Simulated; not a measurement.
Single points with r2SCAN, PAW, spin-restricted, at the geometries given.

**Question.** Which of them gave these results: no gap, pressure -0.7 GPa, largest force 0.00 eV/Å, largest positive Bader charge +1.35 e?
A.
Al3Ir (500 eV, 9×9×9 mesh on the cell that ran, as a rule the primitive one, fermi-dirac 0.0889 eV)
```cif
data_structure
_symmetry_space_group_name_H-M 'Pm-3m'
_symmetry_Int_Tables_number 221
_cell_length_a 3.7861
_cell_length_b 3.7861
_cell_length_c 3.7861
_cell_angle_alpha 90.000
_cell_angle_beta 90.000
_cell_angle_gamma 90.000
_cell_volume 54.27
loop_
_atom_site_label
_atom_site_type_symbol
_atom_site_symmetry_multiplicity
_atom_site_Wyckoff_symbol
_atom_site_fract_x
_atom_site_fract_y
_atom_site_fract_z
_atom_site_occupancy
Ir1 Ir 1 a 0.00000 0.00000 0.00000 1
Al1 Al 3 c 0.00000 0.50000 0.50000 1
```
B.
LaHg (500 eV, 9×9×9 mesh on the cell that ran, as a rule the primitive one, fermi-dirac 0.1 eV)
```
Hg La
1.0
     3.91919    0.00000    0.00000
     0.00000    3.91919    0.00000
     0.00000    0.00000    3.91919
Hg La
1 1
Direct
  0.00000 0.00000 0.00000
  0.50000 0.50000 0.50000
```
C.
ThOs2 (500 eV, 8×8×8 mesh on the cell that ran, as a rule the primitive one, fermi-dirac 0.1057 eV)
Space group Fd-3m:1 (No. 227). a = 7.572 Å, b = 7.572 Å, c = 7.572 Å, α = 90.00°, β = 90.00°, γ = 90.00°
```tsv
atom	site	symmetry	x	y	z
Th	8b	-43m	0.0000	0.0000	0.5000
Os	16c	.-3m	0.1250	0.1250	0.1250
```

**Answer.** B. The others gave ThOs2: no gap, 11.9 GPa; Al3Ir: no gap, 8.8 GPa.

Origins: ThOs2, a known structure type with other elements, at an estimated volume; Al3Ir, a known structure type with other elements, at an estimated volume; LaHg, a database entry at a rescaled volume. Caveats for one or more cells: many states at the Fermi level without spin polarisation, so a magnetic state may lie lower.

Timing: 3 timed runs behind this (inputs of 2 to 6 atoms) took 16 to 57 s of wall time each, on one thread (processor not recorded). The program was a development build.
